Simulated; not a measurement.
# O-17 NMR of the central transition in Mg₃Si₂H₄O₉

Cell: a computed structure from the Materials Project (it need not be an observed phase), taken as it stands.

Space group P31m (No. 157); a = 5.3714, c = 7.3776 Å, γ = 120.00°.

| site | Wyckoff | site symmetry | x | y | z |
| --- | --- | --- | --- | --- | --- |
| Mg | 3c | ..m | 0.3314 | 0.0000 | 0.4588 |
| Si | 2b | 3.. | 0.3333 | 0.6667 | 0.0772 |
| H6 | 1a | 3.m | 0.0000 | 0.0000 | 0.1770 |
| H7 | 3c | ..m | 0.3495 | 0.3495 | 0.7228 |
| O10 | 1a | 3.m | 0.0000 | 0.0000 | 0.3081 |
| O11 | 2b | 3.. | 0.3333 | 0.6667 | 0.2954 |
| O13 | 3c | ..m | 0.5114 | 0.0000 | 0.9941 |
| O16 | 3c | ..m | 0.6646 | 0.0000 | 0.5915 |

One atom of each set is listed.

Level of theory: DFT, r2SCAN, plane waves and PAW, scalar-relativistic, 500 eV cutoff, Γ-centred 5×5×3 k-points, Fermi–Dirac smearing 0.02 eV.

O-17 has I = 5/2 and Q = -25.58 mb (Pyykkö 2018); at 11.7 T its Larmor frequency is ν₀ = 67.6 MHz. Only the quadrupole interaction is simulated: positions count from each site's isotropic chemical shift, and shift anisotropy, dipolar and J coupling are left out, though they dominate static lines narrower than about 10 kHz.

Task: Give C_Q, η, the quadrupolar product P_Q = |C_Q|(1 + η²/3)^½, the second-order isotropic shift and the breadth of the pattern (static powder) for each O site.

Result: 

```csv
site,first shell,C_Q (MHz),η,P_Q (MHz),δ_QIS (ppm),breadth (kHz)
O10,"1 H at 0.97 Å, 3 Mg at 2.10 Å",-8.89,0.00,8.89,-104,36.6
O11,"1 Si at 1.61 Å, 3 Mg at 2.16 Å",-3.28,0.00,3.28,-14.1,4.98
O13,"2 Si at 1.67 Å, angle 137°",-5.93,0.25,5.99,-47.2,19.9
O16,"1 H at 0.97 Å, 3 Mg at 2.04 Å",-8.17,0.01,8.17,-87.7,31.0
```

δ_QIS = −(ν_Q²/30ν₀²)[I(I+1) − 3/4](1 + η²/3) × 10⁶ ppm with ν_Q = 3|C_Q|/[2I(2I−1)]; it falls as 1/B₀² in ppm, and the breadth as 1/B₀ in kHz.

An axis of threefold or higher order runs through O10 and O11, so V_zz lies along it and η is zero. At O13 V_zz runs parallel to the line that joins its two neighbours (within 1°). At O16 V_zz points along its shortest bond, to H (within 1°).

At this cell the principal stresses reach 6 GPa in size with r2SCAN, which can matter for small gradients. The largest force is 0.6 eV/Å, so the atoms aren't at the calculated equilibrium and relaxing them would move these values.

Hardware: 1 thread of Arm Neoverse V1 (aarch64; 8 cores open to the job, memory cap 2.5 GiB, no GPU), a shared host with a load of 0.3 a core. Wall time 47 s, CPU time 47 s, peak memory 0.75 GiB.
